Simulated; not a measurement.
Space group P4/mmm (No. 123). a = 2.820 Å, b = 2.820 Å, c = 5.734 Å, α = 90.00°, β = 90.00°, γ = 90.00°
```csv
atom,site,symmetry,x,y,z
Ga,2h,4mm,0.5000,0.5000,0.2828
Cu,1a,4/mmm,0.0000,0.0000,0.0000
```

Equation of state of this Ga2Cu structure (not necessarily the ground state), with shape and atoms relaxed at each volume where symmetry leaves them free. It has no gap at any of these volumes. Computed with DFT r2SCAN, scalar-relativistic, plane waves, PAW.

Plane waves to 500 eV, a k mesh through Γ of 16×16×8 on the computed 3-atom cell and Gaussian smearing (0.10 eV); no spin polarisation.

| V (Å³/atom) | E − E(largest V) (meV/atom) | P (GPa) |
| --- | --- | --- |
| 13.379 | 44.62 | 16.20 |
| 13.835 | 6.26 | 10.97 |
| 14.291 | -18.49 | 6.62 |
| 14.747 | -32.01 | 3.00 |
| 15.203 | -36.12 | -0.04 |
| 15.659 | -32.31 | -2.57 |
| 16.115 | -21.98 | -4.64 |
| 16.723 | 0.00 | -6.90 |

Task: Fit a third-order Birch–Murnaghan equation to E(V).

Result: V0 = 15.20 Å³/atom, B0 = 92 GPa, B0' = 5.1.

Time and hardware: 8 of the runs behind this (inputs of 3 atoms) took 1.8 to 2.2 min of wall time each (median 2.1 min), on one thread of Intel Xeon Platinum 8259CL (Skylake/Cascade Lake). The hosts were shared, and the program was a development build.
